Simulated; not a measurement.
# BaAlGeH: an axial (c/a) deformation path

One table from this session's results is given with a row withheld; the runs are named, their logs left out.

Method: DFT PBEsol, scalar-relativistic, plane waves, PAW.

## The structure to begin with

The structure is trigonal, space group P3m1 (No. 156). Conventional cell: a = 4.345 Å, b = 4.345 Å, c = 5.216 Å, α = 90.00°, β = 90.00°, γ = 120.00°. Ba (site symmetry 3m) has 3 H at 2.60 Å in its first shell of neighbours. Al (site symmetry 3m) has 1 H at 1.73 Å in its first shell of neighbours. Around Ge (site symmetry 3m) lie 3 Al at 2.55 Å. H (site symmetry 3m) is surrounded by 1 Al at 1.73 Å.

As a file:

```xyz
4
Lattice="4.3448 0.0000 0.0000 -2.1724 3.7627 0.0000 0.0000 0.0000 5.2161" Properties=species:S:1:pos:R:3 pbc="T T T"
Ba    0.0000    0.0000    0.0000
Al    2.1724    1.2542    2.8141
Ge    0.0000    2.5085    2.3738
H     2.1724    1.2542    4.5395
```

No relaxation comes first: the listed cell is the starting point.

## Zero of energy

The reference gives a free energy of -10658.5426 eV, pressure -1.18 GPa, largest force 0.150 eV/Å and gap on the mesh 0.77 eV. It was computed beforehand with the settings of the runs below.

The first run:

At fixed volume and fractional coordinates, lengths along (0.000, 0.000, 1.000) are scaled against those across it; ρ is that ratio over its starting value.

Input file input.yaml:

```yaml
crystal:
  lattice:
    - [4.5867042125, 0.0, 0.0]
    - [-2.2933521063, 3.9722023677, 0.0]
    - [0.0, 0.0, 4.6804599014]
  atoms:
    - { symbol: Ba, position: [0.0, 0.0, 0.0] }
    - { symbol: Al, position: [0.6666666667, 0.3333333333, 0.5395] }
    - { symbol: Ge, position: [0.3333333333, 0.6666666667, 0.4551] }
    - { symbol: H, position: [0.6666666667, 0.3333333333, 0.8703] }
basis:
  ecutwfc: 420
kpoints:
  mp_grid: { grid: [12, 12, 6] }
hamiltonian:
  xc: pbesol
scf:
  occupations: { method: gaussian, width: 0.05 }
output:
  forces: true
  stress: true
  eigenvalues: true
```

Command:

```
> dft run input.yaml --threads 1 --pin off --max-ram 2560MiB --backend cpu --events-out ev --progress --plain --runs-dir out
```

Among the steps run: ρ = 0.850; At ρ = 1.200; At ρ = 0.920; At ρ = 1.100; ρ = 0.960; Point ρ = 1.050; ρ = 0.800; Point ρ = 1.300.

One of the session's tables, all rows but one given; the rest of the session is left out.

It belongs to the step «The scan collected». Collected from the runs (energy zero: the undisturbed cell):

| ρ | ΔE (meV/atom) | pressure (GPa) | gap on the mesh (eV) |
| --- | --- | --- | --- |
| 0.800 | 171.1 | -1.4 | 0.24 |
| 0.850 | 90.0 | -1.7 | 0.49 |
| 0.920 | 23.1 | -1.7 | 0.67 |
| 0.960 | 5.3 | -1.5 | 0.72 |
| 1.000 | 0.0 | -1.2 | 0.77 |
| 1.050 | 8.8 | -0.6 | 0.72 |
| 1.100 | ? | ? | ? |
| 1.200 | 117.5 | 2.0 | 0.33 |
| 1.300 | 243.5 | 4.2 | 0.00 |

Estimate the missing values for ρ = 1.100.

Worked estimate for «ΔE (meV/atom)». A straight line through the neighbours (1.050, 8.8) and (1.200, 117.5) gives 8.8 + (117.5 − 8.8) × (1.100 − 1.050) / (1.200 − 1.050) = 45.0; a parabola fitted to 4 rows on both sides gives 34.5.

As computed: ΔE (meV/atom): 32.5; pressure (GPa): 0.1; gap on the mesh (eV): 0.62. In «ΔE (meV/atom)» the line misses by +12.5 and the parabola by +2.0.

Where the gap reads zero, the mesh chosen for the insulator is on the coarse side.

Run times: 9 of the runs behind this (PBEsol single point; inputs of 4 atoms) needed 18 to 27 s of wall time each (median 21 s), on one thread of Arm Neoverse V1. The hosts were shared, so the times are rough. The program was a development build.
